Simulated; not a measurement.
# One atom moved along a line in InCl₃

Theory: DFT LDA, scalar-relativistic, plane waves, PAW. Settings: plane waves to 420 eV, k-mesh 3×3×8 (Γ-centred), Gaussian smearing 0.05 eV. No spin polarisation. Energies are free energies at this smearing, counted from the undisturbed cell; pressure is positive in compression.

Reference structure (as given, not relaxed at this level; it stands at -1.8 GPa, and it needn't be the usual structure):

```yaml
crystal:
  lattice:
    - [9.58868, 0.00000, 0.00000]
    - [-4.79434, 8.30404, 0.00000]
    - [0.00000, 0.00000, 3.41145]
  atoms:
    - { symbol: In, position: [0.66667, 0.33333, 0.25000] }
    - { symbol: In, position: [0.33333, 0.66667, 0.75000] }
    - { symbol: Cl, position: [0.78184, 0.21816, 0.75000] }
    - { symbol: Cl, position: [0.43633, 0.21816, 0.75000] }
    - { symbol: Cl, position: [0.78184, 0.56367, 0.75000] }
    - { symbol: Cl, position: [0.21816, 0.78184, 0.25000] }
    - { symbol: Cl, position: [0.56367, 0.78184, 0.25000] }
    - { symbol: Cl, position: [0.21816, 0.43633, 0.25000] }
```

The cell holds chains and no dispersion correction was added, so their binding is poorly described.

Atom 3 (Cl) is moved by x along the Cartesian unit vector (-1.000, 0.000, 0.000); the cell and all other atoms stay fixed.

```csv
x (Å),ΔE (meV/cell)
-0.6000,891.2
-0.4000,481.4
-0.2000,159.8
0.0000,0.0
0.2000,93.8
0.3000,267.5
0.4000,543.0
0.5000,932.8
0.6000,1448.4
```

Question: Predict the gap on the mesh (eV) at each point.

Answer:
| x (Å) | gap on the mesh (eV) |
| --- | --- |
| -0.6000 | 0.94 |
| -0.4000 | 1.61 |
| -0.2000 | 2.35 |
| 0.0000 | 2.86 |
| 0.2000 | 2.81 |
| 0.3000 | 2.75 |
| 0.4000 | 2.63 |
| 0.5000 | 2.46 |
| 0.6000 | 2.26 |

1 further run of this set didn't finish or converge.

Cost: 9 runs of about 2.9 core-minutes in all, on Intel Xeon Platinum 8488C (Sapphire Rapids) (shared hosts).